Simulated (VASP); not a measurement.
A run of VASP 6.6.1 is set up as follows.

Contents of INCAR:

```
PREC = Accurate
ENCUT = 520
EDIFF = 1E-6
ISMEAR = 0
SIGMA = 0.05
LREAL = False
LASPH = True
NELM = 100
ALGO = Fast
ISIF = 2
LWAVE = False
LCHARG = False
GGA = PS
NBANDS = 32
```

The input KPOINTS:

```
Automatic mesh
0
Gamma
  9 9 6
```

File POSCAR:

```
Bi2O3
1.0
    4.0306800043      0.0000000000      0.0000000000
   -2.0153400022      3.4906712782      0.0000000000
    0.0000000000      0.0000000000      5.3853915537
Bi O
2 3
Direct
    0.6666666667      0.3333333333      0.8042489724
    0.3333333333      0.6666666667      0.1957510276
    0.6666666667      0.3333333333      0.3681366921
    0.3333333333      0.6666666667      0.6318633079
    0.0000000000      0.0000000000      0.0000000000
```

Potentials or basis: VASP PAW PBE potentials, release 64 (Bi_d, O).

The run is started by

```console
$ cat potpaw_PBE.64/Bi_d/POTCAR potpaw_PBE.64/O/POTCAR > POTCAR
$ mpirun -np 1 vasp_std > vasp.out
```

(1) Estimate the largest force.

(2) Predict the pressure.

(3) What does it give for the band gap on the k mesh?

## Answers

(1) 4.144 eV/Å.

(2) -5.0 GPa.

(3) 0.81 eV, indirect (least direct gap 1.12 eV).

Caveat: the PAW data sets were made with another functional, which shifts forces and pressure a little; spin-orbit coupling is left out, which as a rule narrows the gap of such compounds by several tenths of an eV; an odd mesh through Γ misses points on the zone boundary, where band edges often lie.

The PBEsol single point behind this (5 atoms in its input) needed 2.4 min on one MPI rank of Intel Xeon Platinum 8488C (Sapphire Rapids). The host was shared, so the time is rough.
